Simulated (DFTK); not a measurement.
Here is a DFTK 0.8.2 calculation.

run.jl

```julia
using DFTK
using PseudoPotentialData
using Unitful, UnitfulAtomic
using LinearAlgebra, Printf
include("save.jl")
disable_threading()

# lattice vectors are the columns
lattice = austrip(1u"Å") * [           0.0          2.179          2.179;
                    2.179            0.0          2.179;
                    2.179          2.179            0.0]
symbols   = [:Si, :C]
positions = [[0.0, 0.0, 0.0],
             [0.75, 0.75, 0.75]]
pseudopotentials = Dict(:C => "C.upf", :Si => "Si.upf")
elements = Dict(s => ElementPsp(s, pseudopotentials; rcut=10.0) for s in unique(symbols))
atoms    = [elements[s] for s in symbols]

build_model(lattice, positions; symmetries=true) =
    model_DFT(lattice, atoms, positions;
              functionals=r2SCAN(),
              temperature=austrip(0.05u"eV"),
              smearing=Smearing.FermiDirac(),
              symmetries)
Ecut  = 45.0  # hartree
kgrid = [10, 10, 10]
tol   = 1e-6
to_GPa = ustrip(uconvert(u"GPa", 1u"hartree/bohr^3"))

model = build_model(lattice, positions)
basis = PlaneWaveBasis(model; Ecut, kgrid)
display(basis)
scfres = self_consistent_field(basis;
                               tol,
                               nbandsalg=AdaptiveBands(model; n_bands_converge=9))
display(scfres.energies)
@printf "Fermi level: %.6f eV\n" ustrip(auconvert(u"eV", something(scfres.εF, NaN)))
forces = compute_forces_cart(scfres)
println("Forces (eV/Å)")
for (s, f) in zip(symbols, forces)
    @printf "%-3s %12.6f %12.6f %12.6f\n" s ustrip.(auconvert.(u"eV/Å", f))...
end
stress = compute_stresses_cart(scfres)
println("Stress (GPa)")
display(round.(stress * to_GPa; digits=4))
println("Levels at the first k-point (eV): ", round.(ustrip.(auconvert.(u"eV", scfres.eigenvalues[1][1:scfres.n_bands_converge])); digits=4))
save_scf!(scfres; forces, stress)
```

Potentials or basis: SG15 1.2 (PBE).

Run with:

```bash
$ julia --threads=1 run.jl  # save.jl only writes the numbers to a file and isn't shown; printed stress counts tension as positive; times include loading and compiling
```

(1) Estimate the pressure.

(2) Estimate the band gap on the k mesh.

## Answers

(1) 1.2 GPa.

(2) 1.72 eV, indirect (least direct gap 5.08 eV).

Caveat: the potentials were made for another functional, which shifts forces and pressure.

**Experimental background.**

From “Insight into the structural, elastic and electronic properties of a new orthorhombic 6O-SiC polytype”, 2020, pmc:7200658, for a bulk crystal of SiC: band gap 2.4 eV (indirect).

Measured gap of SiC: 2.4 eV (indirect; quoted in “Insight into the structural, elastic and electronic properties of a new orthorhombic 6O-SiC polytype”, 2020, pmc:7200658). This calculation gives 1.72 eV (-0.68 eV). The value is that of r2SCAN on a finite k mesh, which can miss the band edges, without temperature or zero-point motion.

Time and hardware: the r2SCAN single point behind this (2 atoms in its input) took 2.7 min of wall time on one thread of AMD EPYC 9R45 (Zen 5). The host was shared with other jobs.
